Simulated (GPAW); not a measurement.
# TlBr (Pm-3m) in GPAW: notebook, part 2 of 2

GPAW 26.7.0.

## (5) Band structure, LDA, spin-orbit coupling, no magnetisation

The input, run.py:

```python
import numpy as np
from ase.dft.bandgap import bandgap
from ase.io import read, write
from ase.units import GPa
from gpaw import GPAW, PW
from gpaw.spinorbit import soc_eigenstates

atoms = read('TlBr.cif')

calc = GPAW(mode=PW(600),
            xc='LDA',
            kpts={'size': (6, 6, 6), 'gamma': True},
            occupations={'name': 'fermi-dirac', 'width': 0.05},
            nbands=19,
            convergence={'density': 1e-05, 'energy': 1e-05},
            maxiter=150,
            txt='gpaw.txt')
atoms.calc = calc
energy = atoms.get_potential_energy()
forces = atoms.get_forces()
stress = atoms.get_stress()
calc.write('gs.gpw')
write('result.traj', atoms)
print(f'Energy: {energy:.6f} eV')
print('Forces (eV/A):')
print(forces.round(4))
print('Stress (GPa):', (stress / GPa).round(3))
print('Fermi level:', round(calc.get_fermi_level(), 4), 'eV')
print(f'Gap: {bandgap(calc)[0]:.4f} eV, direct: {bandgap(calc, direct=True)[0]:.4f} eV')

path = atoms.cell.bandpath('GXMGRX,MR', npoints=80, eps=1e-4)
bs_calc = calc.fixed_density(kpts=path, symmetry='off', nbands=32,
                             convergence={'bands': 'CBM+6.0', 'eigenstates': 1e-6}, txt='bands.txt')
bs = bs_calc.band_structure()
bs.write('bs.json')
print(f'Gap on the path: {bandgap(bs_calc)[0]:.4f} eV')

soc = soc_eigenstates(bs_calc, theta=90, phi=45)
np.savetxt('soc_bands.dat', soc.eigenvalues(), fmt='%.4f')
mesh = soc_eigenstates('gs.gpw', theta=90, phi=45)
np.savetxt('soc_mesh.dat', mesh.eigenvalues(), fmt='%.4f')
print('Fermi level with spin-orbit coupling:', round(mesh.fermi_level, 4), 'eV')
```

The input, TlBr.cif:

```cif
data_TlBr
_cell_length_a 3.98000000
_cell_length_b 3.98000000
_cell_length_c 3.98000000
_cell_angle_alpha 90.00000000
_cell_angle_beta 90.00000000
_cell_angle_gamma 90.00000000
_space_group_name_H-M_alt 'Pm-3m'
_space_group_name_Hall '-P 4 2 3'
_space_group_IT_number 221
loop_
_space_group_symop_operation_xyz
'x,y,z'
'-x,-y,-z'
'-y,x,z'
'y,-x,-z'
'-x,-y,z'
'x,y,-z'
'y,-x,z'
'-y,x,-z'
'x,-y,-z'
'-x,y,z'
'-y,-x,-z'
'y,x,z'
'-x,y,-z'
'x,-y,z'
'y,x,-z'
'-y,-x,z'
'z,x,y'
'-z,-x,-y'
'z,-y,x'
'-z,y,-x'
'z,-x,-y'
'-z,x,y'
'z,y,-x'
'-z,-y,x'
'-z,x,-y'
'z,-x,y'
'-z,-y,-x'
'z,y,x'
'-z,-x,y'
'z,x,-y'
'-z,y,x'
'z,-y,-x'
'y,z,x'
'-y,-z,-x'
'x,z,-y'
'-x,-z,y'
'-y,z,-x'
'y,-z,x'
'-x,z,y'
'x,-z,-y'
'-y,-z,x'
'y,z,-x'
'-x,-z,-y'
'x,z,y'
'y,-z,-x'
'-y,z,x'
'x,-z,y'
'-x,z,-y'
loop_
_atom_site_label
_atom_site_type_symbol
_atom_site_symmetry_multiplicity
_atom_site_Wyckoff_symbol
_atom_site_fract_x
_atom_site_fract_y
_atom_site_fract_z
_atom_site_occupancy
Tl1 Tl 1 a 0.0000000000 0.0000000000 0.0000000000 1
Br1 Br 1 b 0.5000000000 0.5000000000 0.5000000000 1
```

Potentials or basis: the program's PAW data sets (release 1.2.1) made for this functional, pw.

Command:

```
$ OMP_NUM_THREADS=1 python run.py
```

gpaw.txt:

```text
__  _  _
 | _ |_)|_||  |
 |__||  | ||/\| - 26.7.0

Input parameters:
  mode=PW(ecut=600.0),
  convergence={'density': 1e-05, 'energy': 1e-05},
  kpts=MonkhorstPack(size=(6, 6, 6), gamma=True),
  maxiter=150,
  nbands=19,
  occupations=Occupations(name='fermi-dirac', width=0.05),
  xc=XC(name='LDA')

Diagonalizing LCAO Hamiltonian
Converting LCAO to pw mode
   .---------.
  /|         |
 * |         |
 | |   Br    |
 | |         |
 | .---------.
 |/         /
 Tl--------*

Atoms  # Å, Bohr magnetons
|   | symbol |        x |        y |        z |    initial magnetic moments |
|---|--------|----------|----------|----------|-----------------------------|
| 0 |     Tl | 0.000000 | 0.000000 | 0.000000 | ( 0.0000,  0.0000,  0.0000) |
| 1 |     Br | 1.990000 | 1.990000 | 1.990000 | ( 0.0000,  0.0000,  0.0000) |

Unit cell  # Å
[... 200 lines left out ...]
|iter:   8| |   -6.763971c| -7.67c| -4.81 |
|iter:   9| |   -6.763971c| -8.23c| -5.47c|

Converged in 9 steps
Energy contributions relative to reference atoms: (reference = -620560.381906)

Energy contributions:
  Kinetic:           7.298564
  Coulomb:          -8.347556
  Zero:              0.034692
  External:          0.000000
  Xc:               -5.749670
  Entropy:          -0.000000
  Spinorbit:         0.000000
  ----------------------------
  Free energy:      -6.763971
  Extrapolated:     -6.763971

dipole moment: (-16.543441, -16.543441, -16.543441)  # |e|*Ang

Fermi level: 3.624
Eigenvalues  # (at kpt = [0.000, 0.000, 0.000])
| band index |      eig [eV] | occ [0-2] |
|------------|---------------|-----------|
|          0 |       -10.964 |     2.000 |
|        ... |               |           |
|          2 |        -7.228 |     2.000 |
|          3 |        -7.051 |     2.000 |
|          4 |        -7.051 |     2.000 |
|          5 |        -7.051 |     2.000 |
|          6 |        -1.954 |     2.000 |
|          7 |         1.502 |     2.000 |
[... 9 lines left out ...]
|         17 |        16.247 |     0.000 |
|         18 |        16.247 |     0.000 |

Gap: 1.626 eV
Transition (v -> c):
  (s=0, k=10, n=9, [0.50, 0.00, 0.00]) -> (s=0, k=10, n=10, [0.50, 0.00, 0.00])
No difference between direct/indirect transitions

Forces  # eV/Ang
|        x |        y |        z |
|----------|----------|----------|
| -0.00000 | -0.00000 | -0.00000 |  # Tl   0
| -0.00000 | -0.00000 |  0.00000 |  # Br   1

Stress tensor  # eV/Ang^3
|        x |        y |        z |
|----------|----------|----------|
| 0.017478 | 0.000000 | 0.000000 |
| 0.000000 | 0.017478 | 0.000000 |
| 0.000000 | 0.000000 | 0.017478 |

# Writing to gs.gpw (mode='')
```

bands.txt:

```text
Diagonalizing LCAO Hamiltonian
Converting LCAO to pw mode
convergence criteria:
- Maximum integral of absolute [eigenst]ate change: 1e-06 eV^2 / valence electron
maximum number of iterations: 150

SCF iterations
|iter     | |      energy | eigst |  dens |
|---------|-|-------------|-------|-------|
|iter:   1| |             | -0.15 |       |
[... 85 lines left out ...]
         [0.5       , 0.5       , 0.18181818],
         [0.5       , 0.5       , 0.22727273],
         [0.5       , 0.5       , 0.27272727],
         [0.5       , 0.5       , 0.31818182],
         [0.5       , 0.5       , 0.36363636],
         [0.5       , 0.5       , 0.40909091],
         [0.5       , 0.5       , 0.45454545],
         [0.5       , 0.5       , 0.5       ]])),
  maxiter=150,
  nbands=32,
  occupations=Occupations(name='fermi-dirac', width=0.05),
  symmetry=Symmetry(point_group=False, time_reversal=False),
  xc=XC(name='LDA')
```

It took 41 s on 1 thread of Intel Xeon at 2.60GHz (Ice Lake), shared host; peak memory 0.33 GiB.

What came out:

| Property | Result |
| --- | --- |
| Free energy | -6.7640 eV |
| Pressure | -2.8 GPa |
| Band gap on the k mesh | 0.89 eV, indirect (least direct gap 1.40 eV) |
| Band gap along the path | 0.83 eV, indirect (least direct gap 1.35 eV) |

Levels at the corners of the path, in eV from the valence-band top:
| point | band 16 | band 17 | band 18 | band 19 | band 20 | band 21 | band 22 | band 23 | band 24 | band 25 |
| --- | --- | --- | --- | --- | --- | --- | --- | --- | --- | --- |
| Γ | -1.78 | -1.16 | -1.16 | -1.16 | -1.16 | 5.14 | 5.14 | 6.82 | 6.82 | 6.82 |
| X | -1.08 | -0.64 | -0.64 | 0.00 | 0.00 | 1.35 | 1.35 | 4.88 | 4.88 | 6.18 |
| M | -3.09 | -3.04 | -3.04 | -0.74 | -0.74 | 3.85 | 3.85 | 5.06 | 5.06 | 7.38 |
| Γ | -1.78 | -1.16 | -1.16 | -1.16 | -1.16 | 5.14 | 5.14 | 6.82 | 6.82 | 6.82 |
| R | -2.23 | -1.84 | -1.84 | -1.84 | -1.84 | 0.83 | 0.83 | 2.34 | 2.34 | 2.34 |
| X | -1.08 | -0.64 | -0.64 | 0.00 | 0.00 | 1.35 | 1.35 | 4.88 | 4.88 | 6.18 |
| M | -3.09 | -3.04 | -3.04 | -0.74 | -0.74 | 3.85 | 3.85 | 5.06 | 5.06 | 7.38 |
| R | -2.23 | -1.84 | -1.84 | -1.84 | -1.84 | 0.83 | 0.83 | 2.34 | 2.34 | 2.34 |

Caveat: spin-orbit coupling was added after a scalar SCF, so levels and gaps hold it while energy, forces, pressure and moments don't; this program's spin-orbit splittings come out too wide for heavy elements. Expect the measured gap to be larger: semilocal functionals such as LDA lack the derivative discontinuity.

## (6) Summary

```csv
task,level,potentials or basis,spin,band path,band points,data set,spin axis theta (degrees),spin axis phi (degrees),gap on the mesh (eV),pressure (GPa)
band structure,LDA,"JTH PAW 2.0, LDA, pw",off,"GXMGRX,MR",80,"Br jth, Tl jth",-,-,1.67,-2.7
band structure,rSCAN,"GPAW PAW data sets (gpaw-data 1.2.1), pw","SOC, no magnetisation","GXMGRX,MR",80,-,90,45,1.40,0.2
equation of state,PBEsol,"PAW data sets generated in the run's folder for this functional, pw",off,-,-,-,-,-,-,-
band structure,LDA,"the program's PAW data sets (release 1.2.1) made for this functional, pw","SOC, no magnetisation","GXMGRX,MR",80,-,90,45,0.89,-2.8
```

Alike in all rows: cell as given; k mesh 6 × 6 × 6; cutoff (eV) 600; smearing fermi-dirac 0.05 eV.

Caveats: spin-orbit coupling was added after a scalar SCF, so levels and gaps hold it while energy, forces, pressure and moments don't (some runs); this program's spin-orbit splittings come out too wide for heavy elements (some runs); the program truncates these outside data sets (some runs); spin-orbit coupling is left out, which as a rule narrows the gap of such compounds by several tenths of an eV (some runs); the PAW data sets were made with another functional, which shifts forces and pressure a little (some runs).

Total energies depend on the potentials used, so only differences within one code and one set of settings carry meaning.
